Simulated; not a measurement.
# Calculated 23Na NMR of the central transition for Na2MgAlF7

Cell: a computed structure from the Materials Project (it need not be an observed phase), taken as it stands.

```
Na Mg Al F
1.0
    -5.06977    3.72362    3.57955
     5.06977   -3.72362    3.57955
     5.06977    3.72362   -3.57955
Na Mg Al F
4 2 2 14
Direct
  0.11303 0.58592 0.02711
  0.55881 0.08592 0.97289
  0.07985 0.07985 0.00000
  0.07985 0.57985 0.50000
  0.08843 0.09029 0.49814
  0.59215 0.59029 0.50186
  0.59020 0.59020 0.00000
  0.59020 0.09020 0.50000
  0.47488 0.79270 0.45626
  0.33644 0.01862 0.54374
  0.33644 0.29270 0.81782
  0.47488 0.51862 0.18218
  0.84512 0.16264 0.45950
  0.70313 0.38562 0.54050
  0.70313 0.66264 0.81751
  0.84512 0.88562 0.18249
  0.95358 0.84102 0.61256
  0.22845 0.34102 0.38744
  0.36943 0.67531 0.86650
  0.80881 0.50293 0.13350
  0.80881 0.17531 0.80588
  0.36943 0.00293 0.19412
```

Sites (sets of like atoms) are named by element and the number of their first atom in this list.

Method: Kohn–Sham DFT, PBE, plane waves and PAW, scalar-relativistic, 420 eV cutoff, Γ-centred 5×5×5 k-points, Fermi–Dirac smearing 0.02 eV.

23Na has I = 3/2 and Q = 104.0 mb (Pyykkö 2018); at 9.4 T its Larmor frequency is ν₀ = 105.9 MHz. Only the quadrupole interaction is simulated: positions count from each site's isotropic chemical shift, and J coupling is left out, as are shift anisotropy and dipolar coupling, which fast spinning averages.

(1) What does the 23Na spectrum (fast magic-angle spinning) show for each site?

Results:

(1) 

```csv
site,first shell,C_Q (MHz),η,P_Q (MHz),δ_QIS (ppm),breadth (kHz)
Na1,6 F at 2.46–2.63 Å; also 2 F at 2.98 Å,2.37,0.09,2.38,-12.6,2.94
Na3,8 F at 2.26–2.73 Å,-3.04,0.34,3.10,-21.4,5.22
```

δ_QIS = −(ν_Q²/30ν₀²)[I(I+1) − 3/4](1 + η²/3) × 10⁶ ppm with ν_Q = 3|C_Q|/[2I(2I−1)]; it falls as 1/B₀² in ppm, and the breadth as 1/B₀ in kHz.

Cost: the run behind this (22 atoms in its input) took 1.8 min (wall time) on one thread of Arm Neoverse V2. Command: `dft run input.yaml --threads 1 --pin off --max-ram 2560MiB --backend cpu --events-out ev --progress --plain --runs-dir out`. The host was shared, and the program was a development build.
